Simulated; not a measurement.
# Ti₃O: do energies and stresses tell the same story?

These are results of DFT PBE, scalar-relativistic, plane waves, PAW, not measurements.

Cutoff 420 eV; k points 12×12×8 on the computed 8-atom cell (Γ-centred); Gaussian smearing, width 0.10 eV; no spin polarisation.

Relaxed cell: P6_3/mcm, a = 5.131 Å, b = 5.131 Å, c = 4.901 Å, α = 90.00°, β = 90.00°, γ = 120.00°, 8 atoms in the primitive cell. Whether it is the stable form of this composition wasn't checked.

Energies at zero smearing and pressures from the stress tensor, at volumes with shape and atoms relaxed:
| V (Å³/atom) | E − E(first) (meV/atom) | P (GPa) |
| --- | --- | --- |
| 12.289 | 0.00 | 23.31 |
| 12.708 | -51.25 | 16.10 |
| 13.127 | -84.99 | 9.90 |
| 13.545 | -103.70 | 4.57 |
| 13.964 | -109.49 | 0.00 |
| 14.383 | -104.21 | -3.93 |
| 14.802 | -89.42 | -7.29 |
| 15.361 | -57.26 | -11.01 |

Question: Check P = −dE/dV between neighbouring volumes, and get the bulk modulus from the pressures alone.

Answer: With 1 eV/Å³ = 160.2 GPa:
```json
{"middle V (Å³/atom)": "12.498", "−ΔE/ΔV (GPa)": "19.599", "mean P (GPa)": "19.706"}
{"middle V (Å³/atom)": "12.917", "−ΔE/ΔV (GPa)": "12.907", "mean P (GPa)": "12.998"}
{"middle V (Å³/atom)": "13.336", "−ΔE/ΔV (GPa)": "7.153", "mean P (GPa)": "7.234"}
{"middle V (Å³/atom)": "13.755", "−ΔE/ΔV (GPa)": "2.217", "mean P (GPa)": "2.283"}
{"middle V (Å³/atom)": "14.174", "−ΔE/ΔV (GPa)": "-2.022", "mean P (GPa)": "-1.965"}
{"middle V (Å³/atom)": "14.593", "−ΔE/ΔV (GPa)": "-5.654", "mean P (GPa)": "-5.606"}
{"middle V (Å³/atom)": "15.082", "−ΔE/ΔV (GPa)": "-9.226", "mean P (GPa)": "-9.149"}
```

The two differ by 0.11 GPa at most. The mean of two end pressures misses the average over a step by about ΔV² P″/12, up to 0.09 GPa here; with that taken off 0.02 GPa remains. Around V = 13.964 Å³/atom, the two neighbours give B = −V ΔP/ΔV = 13.964 × 8.50 / 0.838 = 141.6 GPa, against B0 = 140.8 GPa from the Birch–Murnaghan fit of the energies.

Spin polarisation was left out, and a magnetic state may lie lower.

A ferromagnetic start lost its moments in a first run, so spin was left out; other magnetic orders weren't tried.

Cost: 9 runs of about 54 core-minutes in all, on Intel Xeon Processor @ 2.50GHz (Skylake/Cascade Lake) (shared hosts).